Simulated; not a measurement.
# Calculated Na-23 nuclear quadrupole resonance for Na2TiO3

Cell: a Materials Project structure (computed, not necessarily an observed phase), taken as it stands.

Space group C2/c (No. 15); a = 5.3052, b = 9.1938, c = 10.8426 Å, β = 99.64°.

```csv
site,Wyckoff,site symmetry,x,y,z
Na1,8f,1,0.2357,0.0790,0.4995
Na2,4c,-1,0.2500,0.2500,0.0000
Na3,4e,2,0.5000,0.4159,0.2500
Ti9,4e,2,0.5000,0.2491,0.7500
Ti10,4e,2,0.5000,0.0830,0.2500
O13,8f,1,0.1530,0.1030,0.1469
O14,8f,1,0.4112,0.0846,0.8523
O15,8f,1,0.3463,0.2274,0.3519
```

One atom of each set is listed; the run and its k-mesh use a cell of 24 atoms with edges of 5.31, 5.31, 10.84 Å.

All values are calculated (DFT, PBEsol, plane waves and PAW, scalar-relativistic, 420 eV cutoff, Γ-centred 5×5×2 k-points, Fermi–Dirac smearing 0.02 eV), not measured.

Na-23: I = 3/2, Q = 104.0 mb (year-2017 value). Static lattice, zero field.

Q: At which frequencies do the Na-23 NQR lines lie?

A: For I = 3/2 there is one line, ν = (|C_Q|/2)(1 + η²/3)^½.

```csv
site,atoms,V_zz (10²¹ V/m²),C_Q (MHz),η,line frequencies (MHz)
Na1,4,-1.44,-3.63,0.50,1.89
Na2,2,-2.18,-5.48,0.24,2.77
Na3,2,0.89,2.24,0.00,1.12
```

Hardware: 1 thread of Arm Neoverse V1 (aarch64; 8 cores open to the job, memory cap 2.5 GiB, no GPU), a shared host with a load of 0.8 a core. Wall time 65 s, CPU time 66 s, peak memory 0.78 GiB.
